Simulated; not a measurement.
**CSO: the effect of functional**

Crystal: CSO.

```
S O C
1.0
     2.54763   -3.55380    0.00000
     2.54763    3.55380    0.00000
    -0.91198    0.00000    4.05708
S O C
1 1 1
Direct
  0.31168 0.31168 0.99850
  0.78374 0.78374 0.43643
  0.58039 0.58039 0.24835
```

The cell comes from a database or a generator and needn't be the stable form of this composition.

The cell isn't the ideal one: volume scaled by 0.94.

Alike in all runs:

| Quantity | Value |
| --- | --- |
| Program | unnamed code |
| Task | single point |
| Potentials or basis | all-electron LAPW, scalar-relativistic |
| Basis error allowed | 0.002 eV/atom |
| k mesh | 7 × 7 × 7 |
| Occupations | fermi-dirac, width 0.05 eV |
| Spin | no spin polarisation |

```tsv
functional	cutoff	gap on the mesh (eV)	pressure (GPa)	largest force (eV/Å)
LDA	823 eV (chosen from the basis error)	4.91	1.8	1.60
PBEsol	819 eV (chosen from the basis error)	5.05	3.6	1.89
r2SCAN	819 eV (chosen from the basis error)	?	?	?
```

Problem. What does the run with functional r2SCAN give?

Solution. gap on the mesh 5.52 eV; pressure 2.5 GPa; largest force 1.62 eV/Å.

Caveats: an odd mesh through Γ misses points on the zone boundary, where band edges often lie; forces of over 1 eV/Å show positions far from the minimum, so gaps and moduli don't describe the material at rest.

Wall time of the runs with 3 atoms in the input: PBEsol single point, 2.2 min on 2 threads of Arm Neoverse V1; LDA single point, 2.3 min on 2 threads of Arm Neoverse V2; r2SCAN single point, 2.6 min on 2 threads of Arm Neoverse V2. Each time covers all that its run computed. The hosts were shared, so the times are rough. The program was a development build.
